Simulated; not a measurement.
# InSb: how well frozen cores do

The same cell of InSb is computed with all-electron LAPW, PAW with frozen cores and all-electron PAW on datasets made for the crystal, to set the results side by side.

The COD entry's cell or inner coordinates are ideal or old and differ from later refinements, so a difference from it is no clean test against experiment.

Computed with an electronic-structure code (DFT PBE, scalar-relativistic, unless a step's input says otherwise).

### 1 Starting point

It takes space group Pmm2 (No. 25, orthorhombic). The conventional cell has a = 2.919 Å, b = 5.618 Å, c = 3.066 Å, α = 90.00°, β = 90.00°, γ = 90.00°. Around In (site symmetry mm2) lie 2 Sb at 2.91 Å and 4 In at 2.92 to 3.07 Å. Sb (site symmetry mm2) has 2 In at 2.91 Å and 4 Sb at 2.92 to 3.07 Å as nearest neighbours.

As a file:

```
CELL_PARAMETERS angstrom
2.91900 0.00000 0.00000
0.00000 5.61800 0.00000
0.00000 0.00000 3.06600
ATOMIC_POSITIONS crystal
In 0.00000 0.00000 0.00000
Sb 0.00000 0.50000 0.75000
```

The geometry is a database entry used as it stands. It may stem from high pressure or temperature, or be incomplete, so it serves as a test cell.

Atoms are numbered in the order of the input: In1, Sb2.

### 2 All-electron LAPW

File input.yaml:

```yaml
crystal:
  lattice:
    - [2.919, 0.0, 0.0]
    - [0.0, 5.618, 0.0]
    - [0.0, 0.0, 3.066]
  atoms:
    - { symbol: In, position: [0.0, 0.0, 0.0] }
    - { symbol: Sb, position: [0.0, 0.5, 0.75] }
kpoints:
  mp_grid: { grid: [14, 7, 13] }
  band_path:
    path:
      - [0.0, 0.0, 0.0]
      - [0.5, 0.0, 0.0]
      - [0.5, 0.5, 0.0]
      - [0.0, 0.5, 0.0]
      - [0.0, 0.0, 0.0]
      - [0.0, 0.0, 0.5]
      - [0.5, 0.0, 0.5]
      - [0.5, 0.5, 0.5]
      - [0.0, 0.5, 0.5]
    npoints: 8
scf:
  occupations: { method: fermi_dirac, width: 0.08 }
hamiltonian:
  xc: pbe
  pseudopotentials: { kind: all_electron, lapw: { basis_error: 0.001 } }
output:
  forces: true
  stress: true
  eigenvalues: true
  fatbands: true
  populations: true
  dos: { projected: true, de: 0.2, e_range: [-14, 8] }
```

The log of the run:

```text
In: projections on atomic orbitals take those of the free atom 1s2 2s2 2p6 3s2 3p6 3d10 4s2 4p6 4d10 5s2 5p1, of charge +0.00 (hamiltonian.pseudopotentials.projection_atoms)
Sb: projections on atomic orbitals take those of the free atom 1s2 2s2 2p6 3s2 3p6 3d10 4s2 4p6 4d10 5s2 5p3, of charge +0.00 (hamiltonian.pseudopotentials.projection_atoms)
LAPW: plane waves up to 7.834 Å⁻¹, error target 1.0e-3 eV per atom; small_component_spin mean_spin; In in spheres of 1.459 Å, 21 of its electrons in bands, Dirac shells []; Sb in spheres of 1.452 Å, 23 of its electrons in bands, Dirac shells []
Engine: dft
Pseudopotentials: kind: all_electron
Pseudopotential: In, LAPW, valence charge 21, Koelling and Harmon's equation, gaussian nucleus
Pseudopotential: Sb, LAPW, valence charge 23, Koelling and Harmon's equation, gaussian nucleus
Functional definition: PBE
  parameter kappa = 0.804
  parameter beta = 0.06672455060314922
  exchange = pbe_x(kappa = kappa, mu = beta*pi^2/3)
  correlation = pbe_c(beta = beta)
Crystal: 2 atoms, lattice volume = 50.279 Å³
Basis set: ecut = 233.838636450506 eV, 407 PW (Γ), exchange–correlation at level 2
Bands: 27, of which v1, the nominal top of the filled ones, is band 22 counted from 1 (21 counted from 0)
Symmetry: 4 space group operations
Space group: Pmm2 (ITA 25), of the structure as read, at distance tolerance 3.7e-5 Å
k-points: 224 of 1274 (time reversal used)
Non-local potential: In, projectors of the file, none
Non-local potential: Sb, projectors of the file, none
Initial density: superposition of atomic densities (chi_scale 0.1, normalization cell, long waves kept (reshape's long-wave potential 0.04 eV rms))
Initial wavefunctions: plane waves of lowest kinetic energy (no species holds an atomic orbital)
Functional: x = pbe(κ = 0.804, μ = 0.2195149727645171), c = pbe(β = 0.06672455060314922)
iter 1 solved again at ethr=1.06e-4 eV; its pass at ethr=1.00e-1 eV (dr2=4.68e-2 eV) is discarded
SCF iter   1: F=—  HF=-336413.825366 eV  |F-HF|=—  |Δ(HF+E_count)|=         —  Δρ=1.08e-2  dr2=4.72e-2  ethr=1.06e-4  ⟨swp⟩=3.0  Hψ=41435  notcnv=0
preconditioner: auto → Kerker (q_TF=auto, 2.668 Å⁻¹)  [metal: Δε(μ)=0.015 eV  Ē_g=15.055 eV  σ=0.080 eV  W_gap=0.05  n_scr=16 (ndim 8)  ℏωp=22.2 eV  f_vac=0.000  D(μ)=1.12/eV (n_scr^D=2)]
SCF iter   2: F=—  HF=-336413.797373 eV  |F-HF|=—  |Δ(HF+E_count)|=   2.80e-2  Δρ=7.14e-3  dr2=3.10e-2  ethr=1.06e-4  ⟨swp⟩=2.0  Hψ=17528  notcnv=0
SCF iter   3: F=—  HF=-336413.796448 eV  |F-HF|=—  |Δ(HF+E_count)|=   9.26e-4  Δρ=4.56e-3  dr2=1.42e-2  ethr=7.04e-5  ⟨swp⟩=2.0  Hψ=17470  notcnv=0
SCF iter   4: F=—  HF=-336413.797113 eV  |F-HF|=—  |Δ(HF+E_count)|=   6.65e-4  Δρ=1.45e-3  dr2=2.61e-3  ethr=3.22e-5  ⟨swp⟩=2.0  Hψ=17538  notcnv=0
iter 5 solved again at ethr=3.95e-7 eV; its pass at ethr=5.93e-6 eV (dr2=1.74e-4 eV) is discarded
SCF iter   5: F=—  HF=-336413.797029 eV  |F-HF|=—  |Δ(HF+E_count)|=   8.44e-5  Δρ=4.81e-4  dr2=1.74e-4  ethr=3.95e-7  ⟨swp⟩=2.0  Hψ=29912  notcnv=0
SCF iter   6: F=—  HF=-336413.796855 eV  |F-HF|=—  |Δ(HF+E_count)|=   1.74e-4  Δρ=2.89e-4  dr2=4.96e-5  ethr=3.95e-7  ⟨swp⟩=2.0  Hψ=17469  notcnv=0
SCF iter   7: F=—  HF=-336413.796875 eV  |F-HF|=—  |Δ(HF+E_count)|=   2.03e-5  Δρ=1.04e-4  dr2=7.72e-6  ethr=1.13e-7  ⟨swp⟩=3.0  Hψ=17872  notcnv=0
SCF iter   8: F=—  HF=-336413.796878 eV  |F-HF|=—  |Δ(HF+E_count)|=   3.06e-6  Δρ=2.08e-5  dr2=2.96e-7  ethr=1.76e-8  ⟨swp⟩=3.0  Hψ=18310  notcnv=0
SCF iter   9: F=-336413.796878 eV  HF=-336413.796878 eV  |F-HF|=8.66e-8  |Δ(HF+E_count)|=   6.72e-8  Δρ=7.94e-6  dr2=6.99e-8  ethr=6.72e-10  ⟨swp⟩=2.1  Hψ=17482  notcnv=0
SCF 1 converged in 9 iterations: F = -336413.796878 eV  dr2 = 6.99e-8
NSCF: frozen V_eff on 65 k-points
SCF converged after 9 iterations
Free energy (F): -336413.796878 eV
Harris-Foulkes:  -336413.796878 eV  (|F-HF|=8.66e-8)
Internal energy: -336413.773712 eV  (E = F + TS)
E sigma→0 (E₀):  -336413.785295 eV
Entropy (-TS):   -0.023166 eV (-11.583 meV/atom)
Fermi energy:    14.974166 eV
--- Per-component energies (eV) ---
  E_band       = -1366.502996
  E_kinetic    = 353866.736226
  E_xc         = -8998.579934
  E_electrostatic = -681281.930005  (all electrons and nuclei)
  E_smearing   = -0.023166  (= −TS)
  E_closure    = 0.000000  (closes the sum)
  E_atoms      = -336407.490643  (free atoms, spherical and without spin; not in F)
  Σ components = -336413.796878   (vs F -336413.796878, Δ=0.00e0)
  Basis errors (estimates in eV, not in F): energy 3.2e-4 per atom: plane waves 3.0e-4 (1.6e-4 summed), levels above the bands 2.1e-32, relativity 6.0e-8, radial functions 1.9e-5, core shells 3.8e-8; eigenvalues (radial functions only) 9.6e-7; not estimated: angular momenta, meshes, grids; target (lapw.basis_error) 1.0e-3; muffin-tin radii In 1.459 Å, Sb 1.452 Å
--- Forces (eV/Å), atoms counted from 1 ---
  atom   1  In     0.00000000     0.00000000     0.22030969
  atom   2  Sb     0.00000000     0.00000000    -0.22030959
  max |Σ_I F_I| component: 9.54e-8 eV/Å
--- Stress (GPa, compression-positive) ---
       10.709739       0.000000       0.000000
        0.000000      12.595757       0.000000
        0.000000       0.000000       6.466247
  P = ⅓ Tr σ = 9.9239 GPa (99.239 kbar)
--- Band table (eV; the first three rows and the last of 224) ---
  k-point 0: bands = ["-129.4077", "-100.5270", "-82.3898", "-82.3876", "-82.3582", "-59.0117", "-59.0111", "-58.9819", "-14.4145", "-14.2601", "-14.1652", "-14.1461", "-14.1459", "-0.1571", "0.0499", "0.4939", "0.5850", "0.6894", "2.4685", "8.2280", "9.6296", "18.6532", "19.9681", "21.3871", "22.1382", "23.9628", "25.5563"]
  k-point 1: bands = ["-129.4077", "-100.5269", "-82.3900", "-82.3876", "-82.3582", "-59.0125", "-59.0111", "-58.9818", "-14.4091", "-14.2550", "-14.1687", "-14.1487", "-14.1459", "-0.1434", "0.0706", "0.4775", "0.5862", "0.6792", "2.5602", "8.3158", "9.7320", "17.4132", "20.0638", "21.8693", "22.0850", "23.9231", "25.1008"]
  k-point 2: bands = ["-129.4076", "-100.5268", "-82.3906", "-82.3875", "-82.3582", "-59.0146", "-59.0109", "-58.9817", "-14.3955", "-14.2392", "-14.1781", "-14.1564", "-14.1452", "-0.1120", "0.1339", "0.4324", "0.5893", "0.6509", "2.8343", "8.5801", "10.0325", "15.4274", "20.3437", "20.6108", "21.5597", "24.0183", "24.3871"]
  k-point 223: bands = ["-129.4071", "-100.5248", "-82.3950", "-82.3928", "-82.3575", "-59.0229", "-59.0083", "-59.0073", "-14.2960", "-14.2348", "-14.2134", "-14.1385", "-14.0482", "0.1043", "0.2563", "0.2871", "0.4967", "0.9225", "8.8518", "11.4893", "12.1279", "13.0424", "14.8379", "15.3699", "17.6824", "19.2949", "20.5078"]
--- Löwdin populations: 2 sites ---
  site symbol       q [e]
     0     In     49.1176
     1     Sb     50.8290
  spilling = 0.000535 (of n_electrons = 100.000000)
```

It took 2.2 min on 1 thread, shared host.

In short: pressure 9.92 GPa; no gap; largest force 0.220 eV/Å.

Levels at the path's labelled points, in eV from the Fermi level:

| point | band 19 | band 20 | band 21 | band 22 | band 23 | band 24 | band 25 |
| --- | --- | --- | --- | --- | --- | --- | --- |
| Γ | -12.51 | -6.75 | -5.34 | 3.68 | 4.99 | 6.41 | 7.16 |
| X | -9.08 | -5.89 | -2.60 | -2.43 | -1.53 | 2.95 | 6.43 |
| S | -8.99 | -5.44 | -5.07 | -2.83 | 3.25 | 4.28 | 6.39 |
| Y | -12.26 | -8.97 | -0.09 | 0.81 | 3.67 | 5.34 | 7.34 |
| Γ | -12.51 | -6.75 | -5.34 | 3.68 | 4.99 | 6.41 | 7.16 |
| Z | -9.72 | -6.18 | -2.86 | -2.62 | -1.69 | 1.64 | 7.36 |
| U | -6.14 | -3.65 | -3.31 | 0.05 | 0.23 | 1.44 | 1.80 |
| R | -6.00 | -3.43 | -3.00 | -1.81 | -0.08 | 0.11 | 2.62 |
| T | -9.54 | -5.59 | -5.47 | -3.41 | 2.56 | 3.86 | 6.84 |

States per cell in windows of 1 eV (zero at the Fermi level; grid of 0.20 eV, so sharp peaks spill over the borders):

| from | to | total | Sb 5p | In 5p | In 5s | Sb 5s |
| --- | --- | --- | --- | --- | --- | --- |
| -10 | -9 | 0.52 | 0.07 | 0.06 | 0.02 | 0.35 |
| -9 | -8 | 0.42 | 0.08 | 0.04 | 0.07 | 0.23 |
| -8 | -7 | 0.41 | 0.09 | 0.07 | 0.12 | 0.13 |
| -7 | -6 | 0.45 | 0.08 | 0.10 | 0.17 | 0.09 |
| -6 | -5 | 0.64 | 0.25 | 0.14 | 0.21 | 0.04 |
| -5 | -4 | 0.73 | 0.38 | 0.15 | 0.15 | 0.04 |
| -4 | -3 | 0.93 | 0.56 | 0.18 | 0.13 | 0.05 |
| -3 | -2 | 0.91 | 0.50 | 0.24 | 0.10 | 0.06 |
| -2 | -1 | 1.03 | 0.51 | 0.35 | 0.09 | 0.06 |
| -1 | 0 | 0.96 | 0.45 | 0.35 | 0.08 | 0.05 |
| 0 | 1 | 0.86 | 0.40 | 0.29 | 0.08 | 0.05 |
| 1 | 2 | 0.91 | 0.35 | 0.35 | 0.11 | 0.06 |
| 2 | 3 | 0.95 | 0.37 | 0.34 | 0.09 | 0.06 |
| 3 | 4 | 1.10 | 0.37 | 0.34 | 0.09 | 0.04 |
| 4 | 5 | 1.34 | 0.38 | 0.42 | 0.10 | 0.04 |

### 3 PAW with frozen cores

Changes to input.yaml since step 2:

```diff
@@ -26,3 +26,3 @@
   xc: pbe
-  pseudopotentials: { kind: all_electron, lapw: { basis_error: 0.001 } }
+  pseudopotentials: { kind: paw }
 output:
@@ -31,4 +31,5 @@
   eigenvalues: true
-  fatbands: true
+  efg: { contact_densities: true }
   populations: true
+  bader: true
   dos: { projected: true, de: 0.2, e_range: [-14, 8] }
```

The log of the run:

```text
In, Sb: output.efg is read without spin–orbit coupling, which moves field gradients at and beside such atoms by some per cent and up to a factor of two; PAW files take it under magnetization.noncollinear and magnetization.spin_orbit
[... 1 set-up line as earlier in the session ...]
Pseudopotentials: kind: paw
Pseudopotential: In, paw, valence charge 13, recommended cutoff 420 eV (normal)
Pseudopotential: Sb, paw, valence charge 15, recommended cutoff 420 eV (normal)
[... 5 set-up lines as earlier in the session ...]
Crystal: 2 atoms, lattice volume = 50.279 Å³
Basis set: ecut = 420 eV, 977 PW (Γ), exchange–correlation on 40×80×48 points (8 copies of the dense FFT grid, shifted against one another)
Bands: 18, of which v1, the nominal top of the filled ones, is band 14 counted from 1 (13 counted from 0)
[... 2 set-up lines as earlier in the session ...]
k-points: 224 of 1274 (time reversal used)
Non-local potential: In, projectors of the file, l = 0: 2, l = 1: 2, l = 2: 2, l = 3: 2
Non-local potential: Sb, projectors of the file, l = 0: 2, l = 1: 2, l = 2: 2, l = 3: 2
PAW form: soft (Blöchl's): semilocal exchange-correlation on the pseudo side does not see the compensation charge
PAW one-centre angular grid: In, 590 points (default); XC on 64 Gauss nodes
PAW one-centre angular grid: Sb, 590 points (default); XC on 64 Gauss nodes
Initial density: superposition of atomic densities (neutral atoms: chi_scale 0, normalization atom), corrected by the library's trained network
Initial wavefunctions: pseudopotential atomic-orbital guess
[... 1 set-up line as earlier in the session ...]
SCF iter   1: F=—  HF=-12081.969186 eV  |F-HF|=—  |Δ(HF+E_count)|=         —  Δρ=9.75e-4  dr2=4.06e-4  ethr=1.77e-3  ⟨swp⟩=5.7  Hψ=20211  notcnv=0
preconditioner: auto → Kerker (q_TF=auto, 2.475 Å⁻¹)  [metal: Δε(μ)=0.026 eV  Ē_g=14.439 eV  σ=0.080 eV  W_gap=0.08  n_scr=16 (ndim 8)  ℏωp=22.2 eV  f_vac=0.000  D(μ)=1.13/eV (n_scr^D=2)]
SCF iter   2: F=—  HF=-12081.967629 eV  |F-HF|=—  |Δ(HF+E_count)|=   1.56e-3  Δρ=8.04e-4  dr2=2.95e-4  ethr=1.45e-6  ⟨swp⟩=2.1  Hψ=8953  notcnv=0
SCF iter   3: F=—  HF=-12081.967624 eV  |F-HF|=—  |Δ(HF+E_count)|=   5.34e-6  Δρ=3.23e-4  dr2=5.88e-5  ethr=1.05e-6  ⟨swp⟩=2.8  Hψ=7706  notcnv=0
SCF iter   4: F=—  HF=-12081.967629 eV  |F-HF|=—  |Δ(HF+E_count)|=   4.56e-6  Δρ=1.49e-4  dr2=1.11e-5  ethr=2.10e-7  ⟨swp⟩=2.8  Hψ=7245  notcnv=0
SCF iter   5: F=—  HF=-12081.967630 eV  |F-HF|=—  |Δ(HF+E_count)|=   1.75e-6  Δρ=1.16e-4  dr2=3.74e-6  ethr=3.96e-8  ⟨swp⟩=2.0  Hψ=6027  notcnv=0
SCF iter   6: F=—  HF=-12081.967629 eV  |F-HF|=—  |Δ(HF+E_count)|=   1.61e-6  Δρ=4.39e-5  dr2=5.83e-7  ethr=1.34e-8  ⟨swp⟩=3.0  Hψ=7735  notcnv=0
SCF iter   7: F=-12081.967628 eV  HF=-12081.967628 eV  |F-HF|=3.83e-8  |Δ(HF+E_count)|=   3.25e-7  Δρ=1.05e-5  dr2=3.81e-8  ethr=3.57e-10  ⟨swp⟩=4.1  Hψ=17348  notcnv=0
SCF 1 converged in 7 iterations: F = -12081.967628 eV  dr2 = 3.81e-8
NSCF: frozen V_eff on 65 k-points
SCF converged after 7 iterations
Free energy (F): -12081.967628 eV
Harris-Foulkes:  -12081.967628 eV  (|F-HF|=3.83e-8)
Internal energy: -12081.944459 eV  (E = F + TS)
E sigma→0 (E₀):  -12081.956044 eV
Entropy (-TS):   -0.023169 eV (-11.584 meV/atom)
Fermi energy:    11.679519 eV
--- Per-component energies (eV) ---
  E_band       = -150.465396
  E_kinetic    = 452.353820
  E_local      = -2526.458874  (includes V_loc(G=0)·N_el)
  E_nonlocal   = 728.874254
  E_hartree    = 1094.160819
  E_xc         = -355.904503
  E_vxc        = -198.352563  (∫ρ·V_xc dr)
  E_paw        = -8728.618970  (= ΣΔE_a)
  E_vpaw       = -795.193073  (= ΣTr[D̂ρ^β])
  E_aug_tail   = 0.000024  (compensation charges beyond the density's cutoff)
  E_ewald      = -2746.351028
  E_smearing   = -0.023169  (= −TS)
  E_closure    = -0.000000  (closes the sum)
  Σ components = -12081.967628   (vs F -12081.967628, Δ=0.00e0)
--- Forces (eV/Å), atoms counted from 1 ---
  atom   1  In     0.00000000     0.00000000     0.22011565
  atom   2  Sb     0.00000000     0.00000000    -0.22011971
  max |Σ_I F_I| component: 4.06e-6 eV/Å
--- Stress (GPa, compression-positive) ---
       10.703241       0.000000       0.000000
        0.000000      12.581185       0.000000
        0.000000       0.000000       6.454509
  P = ⅓ Tr σ = 9.9130 GPa (99.130 kbar)
--- PAW observables at the nuclei: V_zz in 10²¹ V/m², potentials from the cell's mean, atoms counted from 1 ---
  atom   1  In V_zz =    -5.322054   η = 0.9839   by run symmetry: allowed
            electrostatic potential = -7941.827166 V   contact ρ = 1133058.706066 e/Å³
  atom   2  Sb V_zz =   -10.952380   η = 0.2272   by run symmetry: allowed
            electrostatic potential = -8412.258869 V   contact ρ = 1350115.518064 e/Å³
--- Band table (eV; the first three rows and the last of 224) ---
  k-point 0: bands = ["-17.7027", "-17.5441", "-17.4501", "-17.4342", "-17.4312", "-3.4502", "-3.2449", "-2.8009", "-2.7076", "-2.6038", "-0.8273", "4.9335", "6.3357", "15.3602", "16.6759", "18.0897", "18.8460", "20.6587"]
  k-point 1: bands = ["-17.6972", "-17.5390", "-17.4535", "-17.4370", "-17.4309", "-3.4364", "-3.2243", "-2.8174", "-2.7064", "-2.6140", "-0.7356", "5.0213", "6.4381", "14.1190", "16.7716", "18.5747", "18.7927", "20.6186"]
  k-point 2: bands = ["-17.6835", "-17.5234", "-17.4630", "-17.4447", "-17.4302", "-3.4049", "-3.1611", "-2.8625", "-2.7033", "-2.6424", "-0.4613", "5.2855", "6.7386", "12.1327", "17.0515", "17.3161", "18.2663", "20.7237"]
  k-point 223: bands = ["-17.5844", "-17.5200", "-17.4983", "-17.4224", "-17.3362", "-3.1892", "-3.0365", "-3.0078", "-2.7975", "-2.3704", "5.5570", "8.1951", "8.8335", "9.7484", "11.5434", "12.0749", "14.3870", "16.0005"]
--- Löwdin populations: 2 sites ---
  site symbol       q [e]
     0     In     13.1060
     1     Sb     14.8324
  spilling = 0.002199 (of n_electrons = 28.000000)
--- Bader charges: 2 sites ---
  site symbol  charge [e]  shift [e]
     0     In      0.1192     0.0000
     1     Sb     -0.1192     0.0000
  estimated error of the sums over rays = 1.7e-4 e
```

It took 40 s on 1 thread, shared host.

This run gives: pressure 9.91 GPa; no gap; largest force 0.220 eV/Å; Vzz In1 -5.32 (η = 0.98), Sb2 -10.95 (η = 0.23) (10²¹ V/m²).

| atom | Bader charge (e) | basin volume (Å³) |
| --- | --- | --- |
| In1 | +0.12 | 23.71 |
| Sb2 | -0.12 | 26.57 |

### 4 All-electron PAW on datasets made for the crystal

Changes to input.yaml since step 3:

```diff
@@ -26,3 +26,3 @@
   xc: pbe
-  pseudopotentials: { kind: paw }
+  pseudopotentials: { kind: all_electron, datasets: crystal }
 output:
@@ -32,4 +32 @@
   efg: { contact_densities: true }
-  populations: true
-  bader: true
-  dos: { projected: true, de: 0.2, e_range: [-14, 8] }
```

The log of the run (excerpt; [...] marks lines left out):

```text
[...]
In, Sb: output.efg is read without spin–orbit coupling, which moves field gradients at and beside such atoms by some per cent and up to a factor of two; PAW files take it under magnetization.noncollinear and magnetization.spin_orbit
[...]
[... 1 set-up line as earlier in the session ...]
Pseudopotential: In, paw, valence charge 13, recommended cutoff 240 eV (normal), Koelling and Harmon's equation, gaussian nucleus
Pseudopotential: Sb, paw, valence charge 15, recommended cutoff 240 eV (normal), Koelling and Harmon's equation, gaussian nucleus
[... 1 set-up line as earlier in the session ...]
[...]
Crystal: 2 atoms, lattice volume = 50.279 Å³
Basis set: ecut = 240 eV, 423 PW (Γ), exchange–correlation on 30×60×32 points (8 copies of the dense FFT grid, shifted against one another)
Bands: 13, of which v1, the nominal top of the filled ones, is band 9 counted from 1 (8 counted from 0)
[... 1 set-up line as earlier in the session ...]
[...]
  atom   1  In     0.00000000     0.00000000     0.22035951
  atom   2  Sb     0.00000000     0.00000000    -0.22035607
[...]
--- Stress (GPa, compression-positive) ---
       10.707274       0.000000       0.000000
        0.000000      12.595151       0.000000
        0.000000       0.000000       6.464740
  P = ⅓ Tr σ = 9.9224 GPa (99.224 kbar)
  It holds what live shells' own plane waves past their cutoff add
--- PAW observables at the nuclei: V_zz in 10²¹ V/m², potentials from the cell's mean, atoms counted from 1 ---
  atom   1  In V_zz =    -5.333413   η = 0.9860   by run symmetry: allowed
            electrostatic potential = -7941.761490 V   contact ρ = 1132999.790341 e/Å³
  atom   2  Sb V_zz =   -10.957511   η = 0.2353   by run symmetry: allowed
            electrostatic potential = -8412.185400 V   contact ρ = 1350000.546614 e/Å³
--- Band table (eV; the first three rows and the last of 224) ---
  k-point 0: bands = ["-0.1573", "0.0499", "0.4940", "0.5848", "0.6893", "2.4686", "8.2280", "9.6296", "18.6535", "19.9683", "21.3871", "22.1382"]
[...]
```

Wall time 49 s (1 thread, shared host).

In short: pressure 9.92 GPa; no gap; largest force 0.220 eV/Å; Vzz In1 -5.33 (η = 0.99), Sb2 -10.96 (η = 0.24) (10²¹ V/m²).

| atom | contact density (e/Å³) |
| --- | --- |
| In1 | 1133000 |
| Sb2 | 1350001 |

### 5 The methods compared

```
          method  pressure (GPa)  largest force (eV/Å)  Vzz In1 (10²¹ V/m²)  Vzz Sb2 (10²¹ V/m²)  SCF cycles, all passes
            LAPW            9.92                 0.220                    –                    –                       9
             PAW            9.91                 0.220                -5.32               -10.95                       7
crystal datasets            9.92                 0.220                -5.33               -10.96                       9
```

### 6 Summary of results

```
           quantity                                               value
           pressure      LAPW 9.92, PAW 9.91, crystal datasets 9.92 GPa
         gap (LAPW)                                                none
      largest force  LAPW 0.220, PAW 0.220, crystal datasets 0.220 eV/Å
Bader charges (PAW)                              In1 +0.12, Sb2 -0.12 e
```

The pressure of 9.9 GPa pushes the cell to expand, with the atoms held in place. There is no gap at this level; the crystal is a metal here. Within 0.3 eV of the Fermi level the largest projected share is Sb 5p (46 %). The projection holds only the free atom's occupied shells (In 5s, In 5p, Sb 5s, Sb 5p in this range). The field gradient at Sb2, the largest by crystal datasets, is -10.95 by PAW and -10.96 by crystal datasets (10²¹ V/m²), within 5 %. No spin–orbit coupling: at heavy atoms the gradients can be off by tens of per cent for that reason. In pressure, PAW differs from LAPW by -0.01 GPa. The forces differ by at most 1 meV/Å in a component, on a largest force of 0.220 eV/Å. LAPW took about 3 times as long as PAW (2.2 min against 40 s, on a shared host and with the outputs that each input asks for). Spin-orbit coupling is left out, though the cell holds Sb; in elements this heavy it can shift bands and gaps by tenths of an eV.
